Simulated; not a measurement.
Input and command of a plane-wave DFT calculation:

```yaml
crystal:
  lattice:
    - [3.798949, 0.0, 0.0]
    - [0.0, 1.806697, 2.139481]
    - [0.0, -1.806697, 2.139481]
  atoms:
    - { symbol: Ti, position: [0.0, 0.044836, 0.044836] }
    - { symbol: Si, position: [0.5, 0.556664, 0.556664] }
basis:
  ecutwfc: 420
kpoints:
  mp_grid: { grid: [12, 16, 16] }
hamiltonian:
  xc: pbe
scf:
  occupations: { method: gaussian, width: 0.1 }
  mixing: { beta: 0.6 }
  max_iter: 120
  lower_state_search: "off"
  initial_density: { chi_scale: 0, normalization: atom }
output:
  forces: true
  stress: true
  eigenvalues: true
```

```bash
dft run input.yaml --threads 1 --pin off --max-ram 2560MiB --backend cpu --events-out ev --progress --plain --runs-dir out
```

Processor: Arm Neoverse V1, 1 thread, on a host shared with other jobs.

How long does it run, and how much memory does it take?

About 21 s on 1 thread of Arm Neoverse V1 (shared host), peak memory 0.48 GiB. It solves 12 bands at 511 k points (the mesh reduced by the symmetry that the task leaves, which can be less than the crystal's) with about 573 plane waves, in 7 SCF iterations.
